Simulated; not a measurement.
# Two runs on TaC

The cell comes from COD entry 1010654, which wasn't checked; take it as a given geometry. It is an old determination, and later ones may differ. The listed cell was then made from it by scaling, straining or moving an atom.

First run: DFT, PBE, all-electron LAPW, scalar-relativistic.

Command: `dft run input.yaml --threads 1 --pin off --max-ram 2048MiB --backend cpu --events-out ev --progress --plain --runs-dir out` The run took about 76 s on 1 thread of a shared machine.

```yaml
crystal:
  lattice:
    - [0.0, 2.1776199197, 2.1776199197]
    - [2.1776199197, 0.0, 2.1776199197]
    - [2.1776199197, 2.1776199197, 0.0]
  atoms:
    - { symbol: Ta, position: [0.0, 0.0, 0.0] }
    - { symbol: C, position: [0.5, 0.5, 0.5] }
kpoints:
  mp_grid: { grid: [13, 13, 13] }
scf:
  occupations: { method: fermi_dirac, width: 0.05 }
hamiltonian:
  xc: pbe
  pseudopotentials: { kind: all_electron, lapw: { basis_error: 0.001 } }
output:
  forces: true
  stress: true
relax:
  f_tol: 0.005
  max_steps: 80
  cell: {}
```

Result: converged; relaxed volume 11.205 Å³/atom; 31 SCF iterations in all.

Spin polarisation is left out, and whether a magnetic state lies lower isn't shown here.

Spin–orbit coupling is left out, though it moves levels of the heavy atoms by tenths of an eV or more.

The input is then changed:

```diff
@@ -8,7 +8,8 @@
     - { symbol: C, position: [0.5, 0.5, 0.5] }
 kpoints:
-  mp_grid: { grid: [13, 13, 13] }
+  mp_grid: { grid: [6, 6, 6] }
 scf:
   occupations: { method: fermi_dirac, width: 0.05 }
+  mixing: { algorithm: msr1, beta: 0.7 }
 hamiltonian:
   xc: pbe
```

Q: Predict the outcome of the changed run.

A: It converged; energy at zero smearing +6.5 meV/atom from the first run; relaxed volume 11.201 Å³/atom; 33 SCF iterations in all.
